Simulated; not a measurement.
# TaOs3: what symmetry allows forces and stress to be

```yaml
crystal:
  lattice:
    - [2.91317, -0.01963, -0.00039]
    - [-1.47358, 2.51307, -0.00038]
    - [-0.00127, -0.00218, 9.59559]
  atoms:
    - { symbol: Ta, position: [0.66693, 0.33307, 0.00000] }
    - { symbol: Os, position: [0.70912, 0.29088, 0.50000] }
    - { symbol: Os, position: [0.27952, 0.65557, 0.23267] }
    - { symbol: Os, position: [0.34443, 0.72048, 0.76733] }
```

Computed with an electronic-structure code, DFT PBE, scalar-relativistic, plane waves, PAW.

Plane waves to 420 eV, a k mesh through Γ of 14×14×4 on the computed 4-atom cell and Gaussian smearing (0.10 eV); no spin polarisation.

This distorted cell has space group C2, with 2 operations.

**Question.** Without a calculation: in which directions can each atom feel a force?

**Answer.** A force must be left unchanged by every operation that keeps its atom in place, so it lies in the space that those operations leave fixed. Atoms that the group maps onto each other feel forces of one size.
| atom | site symmetry | operations at the site | equivalent to atom | allowed force (Cartesian) |
| --- | --- | --- | --- | --- |
| Ta1 | 2 | 2 | 1 | along (0.87, -0.50, 0.00) |
| Os2 | 2 | 2 | 2 | along (0.87, -0.50, 0.00) |
| Os3 | 1 | 1 | 3 | any direction |
| Os4 | 1 | 1 | 3 | any direction |

That leaves 5 independent force components of 12, tied by 1 condition that the forces sum to zero, so 4 remain. A relaxation in this cell that keeps the symmetry moves the atoms in these directions alone.

**Question.** And the stress tensor?

**Answer.** It must be invariant under the point group, which leaves 4 independent components. Linear relations between components hold in this frame.

**Question.** Do the computed values obey this?

**Answer.** Yes. Forces (eV/Å):
```
Ta1  0.004 -0.002  0.000
Os2 -0.623  0.360  0.000
Os3  0.347 -0.113  1.888
Os4  0.272 -0.244 -1.888
```

Stress (GPa, compression positive, xx yy zz yz xz xy): -25.24 -24.08 -30.78 -1.18 -0.68 1.01. The program imposes the same operations on density, forces and stress, so this confirms the analysis and is no independent test of the calculation.

Spin–orbit coupling is left out, which can shift energies with elements as heavy as these.

The PBE single point behind this (4 atoms in its input) took 16 s (wall time) on one thread (processor not recorded). The program was a development build.
